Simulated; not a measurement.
**NbTe2: further runs on the relaxed cell**

This session takes NbTe2 and sets out to repeat the electronic structure at other levels of theory.

Method: DFT PBE+D3(BJ), scalar-relativistic, plane waves, PAW.

**1. The system as given**

The structure is monoclinic, space group C2/m (No. 12). The conventional cell has a = 14.384 Å, b = 3.604 Å, c = 9.217 Å, α = 90.00°, β = 109.46°, γ = 90.00°. Nb (site symmetry m) is surrounded by 6 Te at 2.67 to 2.89 Å. Around Nb (site symmetry 2/m) lie 6 Te at 2.82 to 2.87 Å. Te (site symmetry m) is surrounded by 3 Nb at 2.84 to 2.89 Å. Te (site symmetry m) is surrounded by 3 Nb at 2.74 to 2.87 Å. Te (site symmetry m) has 3 Nb at 2.67 to 2.82 Å as nearest neighbours.

Structure file:

```xyz
9
Lattice="7.1917 -1.8022 0.0504 7.1917 1.8022 0.0504 -3.1316 0.0000 8.6682" Properties=species:S:1:pos:R:3 pbc="T T T"
Nb    2.9918    0.0000    6.2061
Nb    8.2600    0.0000    2.5629
Nb    0.0000    0.0000    0.0000
Te    8.1453    0.0000    5.4500
Te    3.1065    0.0000    3.3190
Te   -0.9840    0.0000    2.6974
Te   12.2358    0.0000    6.0716
Te    1.8929    0.0000    8.6433
Te    9.3589    0.0000    0.1257
```

This cell was relaxed beforehand with the same method: volume 25.03 Å³/atom, gap on the mesh none (metal).

**2. Level of theory: r2SCAN**

The input, input.yaml:

```yaml
crystal:
  lattice:
    - [7.1917016854, -1.8022097454, 0.0503897743]
    - [7.1917016854, 1.8022097454, 0.0503897743]
    - [-3.1315807513, 0.0, 8.6681912583]
  atoms:
    - { symbol: Nb, position: [0.3629641497, 0.3629641497, 0.7117391278] }
    - { symbol: Nb, position: [0.6370358503, 0.6370358503, 0.2882608722] }
    - { symbol: Nb, position: [0.0, 0.0, 0.0] }
    - { symbol: Te, position: [0.7014148155, 0.7014148155, 0.6205813169] }
    - { symbol: Te, position: [0.2985851845, 0.2985851845, 0.3794186831] }
    - { symbol: Te, position: [-0.0006563228, -0.0006563228, 0.3111900734] }
    - { symbol: Te, position: [1.0006563228, 1.0006563228, 0.6888099266] }
    - { symbol: Te, position: [0.347819097, 0.347819097, 0.993079485] }
    - { symbol: Te, position: [0.652180903, 0.652180903, 0.006920515] }
basis:
  ecutwfc: 500
kpoints:
  mp_grid: { grid: [10, 10, 4] }
  band_path:
    path:
      - [[0.0, 0.0, 0.0], [-0.26765911, 0.26765911, 0.0]]
      - [[-0.73234089, -0.26765911, 0.0], [-0.5, -0.5, 0.0], [0.0, 0.0, 0.0], [-0.5, -0.5, 0.5], [-0.74152324, -0.25847676, 0.5]]
      - [[-0.25847676, 0.25847676, 0.5], [0.0, 0.0, 0.5], [0.0, 0.0, 0.0]]
      - [[-0.5, 0.0, 0.5], [0.0, 0.0, 0.0], [-0.5, 0.0, 0.0]]
    npoints: 14
hamiltonian:
  xc: r2scan
scf:
  occupations: { method: gaussian, width: 0.1 }
  n_extra_bands: 22
output:
  forces: true
  stress: true
  eigenvalues: true
  populations: true
  dos: { projected: true, de: 0.02, nscf_kmesh: { grid: [15, 15, 6] } }
  bader: true
  write_density: true
  write_potential: true
  elf: true
  volumetric_format: npy
```

Run with:

```console
dft run input.yaml --threads 8 --pin off --max-ram 22528MiB --backend cpu --events-out ev --progress --plain --runs-dir out
```

**3. The same geometry with PBE+D3(BJ) with spin-orbit coupling**

input.yaml: that of step 2 with these lines changed.

```diff
@@ -16,3 +16,3 @@
 basis:
-  ecutwfc: 500
+  ecutwfc: 420
 kpoints:
@@ -25,8 +25,8 @@
       - [[-0.5, 0.0, 0.5], [0.0, 0.0, 0.0], [-0.5, 0.0, 0.0]]
-    npoints: 14
+    npoints: 10
 hamiltonian:
-  xc: r2scan
+  xc: pbe
+  dispersion: d3bj
 scf:
   occupations: { method: gaussian, width: 0.1 }
-  n_extra_bands: 22
 output:
@@ -36,4 +36,4 @@
   populations: true
-  dos: { projected: true, de: 0.02, nscf_kmesh: { grid: [15, 15, 6] } }
-  bader: true
+  dos: { projected: true, de: 0.02 }
+  bader: false
   write_density: true
@@ -42 +42,4 @@
   volumetric_format: npy
+magnetization:
+  noncollinear: true
+  spin_orbit: true
```

(Steps that only read results are left out.)

**Question.** What will these runs give? Wanted: gap; states at the Fermi level; Bader charges (for each run or level that gives them).

The runs gave:

| quantity | value |
| --- | --- |
| gap (r2SCAN) | none (metal) |
| states at the Fermi level (r2SCAN) | 3.33 per eV per cell |
| Bader charges (r2SCAN) | Nb +0.99 to +1.15, Te -0.58 to -0.51 e |
| gap (PBE+D3(BJ) with spin-orbit coupling) | none (metal) |
| states at the Fermi level (PBE+D3(BJ) with spin-orbit coupling) | 3.20 per eV per cell |

**Reading.** All levels find a metal. At this fixed cell r2SCAN gives 3.5 GPa, so it would relax to a larger volume. PBE+D3(BJ) with spin-orbit coupling cost 3.7 times the CPU time of PBE+D3(BJ) on a shared host. Only the runs so marked include spin-orbit coupling; the others lack it, which matters for elements this heavy.

Wall-clock times with 9 atoms in the input, where recorded: r2SCAN single point, 84 s; PBE+D3(BJ) cell relaxation, 97 s; PBE+D3(BJ) single point with spin-orbit coupling, 3.5 min. They ran on 8 threads of Intel Xeon 6975P-C (Granite Rapids). Each time covers all that its run computed. The machines were shared with other jobs. The program was a development build.
